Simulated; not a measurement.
A calculation with the unnamed code. Plane-wave DFT: an element X is put into a periodic supercell of the crystal below and the atoms relax. X is one of the candidates, and is told by the neutral defect's formation energy over the elements (uncorrected), its moments where the run had spin, and its relaxed neighbours, eight at most.

```
cell
1.0
     2.7876    1.6094    4.9190
    -2.7876    1.6094    4.9190
     0.0000   -3.2189    4.9190
In O
4 6
Direct
  0.6428 0.6428 0.6428
  0.8572 0.8572 0.8572
  0.3572 0.3572 0.3572
  0.1428 0.1428 0.1428
  0.0466 0.7500 0.4534
  0.7500 0.4534 0.0466
  0.4534 0.0466 0.7500
  0.9534 0.2500 0.5466
  0.5466 0.9534 0.2500
  0.2500 0.5466 0.9534
```

host atoms in supercell: 40
functional: PBE
wave cutoff: 420 eV
k mesh: 2, 2, 2
k shift: 0.5, 0.5, 0.5 mesh steps
gaussian smearing: 0.02 eV
start displacement: 0 angstrom
electrons started on: no chosen atoms
candidate elements: Sc, Sr, Y, La, Gd, Yb
found formation energy: -4.415 eV
found moment change of cell: 7 muB
found absolute moment of cell: 7.02 muB
found largest move from host sites: 0.101 angstrom
found added atom moment: 6.76 muB

```csv
supercell vector,supercell times a (host cell vectors),supercell times b (host cell vectors),supercell times c (host cell vectors)
A,-1,1,1
B,1,-1,1
C,1,1,-1
```

| change element | change kind | change place a (host cell vectors) | change place b (host cell vectors) | change place c (host cell vectors) |
| --- | --- | --- | --- | --- |
| X | on In | 0.6428 | 0.6428 | 0.6428 |

| found neighbour element | found neighbour distance (angstrom) |
| --- | --- |
| O | 2.228 |
| O | 2.228 |
| O | 2.228 |
| O | 2.381 |
| O | 2.381 |
| O | 2.381 |

Task: Which element is X?

Result: Gd.

Caveats: the atoms kept the symmetry of the start, so a distorted state could lie lower; the supercell is small.

Run times: 4 timed runs behind this (inputs of 10 to 40 atoms) took 2.6 to 74 s of wall time each, on 8 threads of Arm Neoverse V1. For example: PBE single point (40 atoms), 2.6 s; PBE cell relaxation (10 atoms), 20 s; PBE relaxation (40 atoms), 74 s. Launch command: `dft run input.yaml --threads 8 --pin off --max-ram 16384MiB --backend cpu --events-out ev --progress --plain --runs-dir out`. Each time covers all that its run computed. The machines were shared, so the times are rough. The program was a development build.
